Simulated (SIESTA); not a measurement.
The system is AgAu.

```
Au Ag
1.0
     2.93517    0.00000    0.00000
    -1.46758    2.54193    0.00000
     0.00000    0.00000    4.69691
Au Ag
1 1
Direct
  0.66667 0.33333 0.00000
  0.00000 0.00000 0.50000
```

The cell comes from a database or a generator and needn't be the stable form of this composition.

| Property | Result |
| --- | --- |
| Program | SIESTA 5.4.2 |
| Task | relaxation of cell and atoms |
| Functional | LDA |
| Potentials or basis | PseudoDojo 0.4 standard (LDA files) |
| Basis | DZP (energy shift 0.003 Ry; two zetas on semicore shells) |
| Grid cutoff | 800 Ry |
| Energy shift | 0.003 Ry |
| k mesh | 7 × 7 × 4 |
| Occupations | fermi-dirac, width 0.05 eV |
| Spin | no spin polarisation |

At the start: pressure -9.6 GPa; volume 17.52 Å³/atom.

Task: Where does the relaxation end?

Result: Over 12 steps the energy falls by 40.6 meV/atom and the volume is 16.35 Å³/atom (-6.7 %); space group P-6m2 (No. 187, to 0.05 Å).

Step by step:
```tsv
step	energy change (eV)	largest force (eV/Å)	pressure (GPa)	volume (Å³)
1	0.0000	0.0000	-9.64	35.04
2	-0.0109	0.0000	-9.05	34.86
3	-0.0783	0.0000	1.78	32.35
4	0.1544	0.0000	24.99	29.28
5	0.2558	0.0000	31.45	28.71
6	0.8021	0.0000	59.34	26.75
7	-0.0010	0.0000	-9.66	35.05
8	-0.0742	0.0000	-3.13	33.35
9	-0.0809	0.0000	-0.77	32.84
10	-0.0812	0.0000	0.54	32.58
11	-0.0813	0.0000	0.21	32.65
12	-0.0813	0.0000	-0.01	32.69
```

Final structure:
```
Au Ag
1.0
     2.84980    0.00000    0.00000
    -1.42490    2.46800    0.00000
     0.00000    0.00000    4.64805
Au Ag
1 1
Direct
  0.66667 0.33333 0.00000
  0.00000 0.00000 0.50000
```

Caveat: short orbitals over semicore shells can move pressures by several GPa; the basis of atomic orbitals isn't converged, which shifts pressures, moduli and gaps.

Run time: the LDA cell relaxation behind this (2 atoms in its input) needed 5.8 min on one thread of Intel Xeon 6975P-C (Granite Rapids). Launch command: `siesta < AgAu.fdf > AgAu.out 2>&1`. The host was shared with other jobs, which can slow a run.
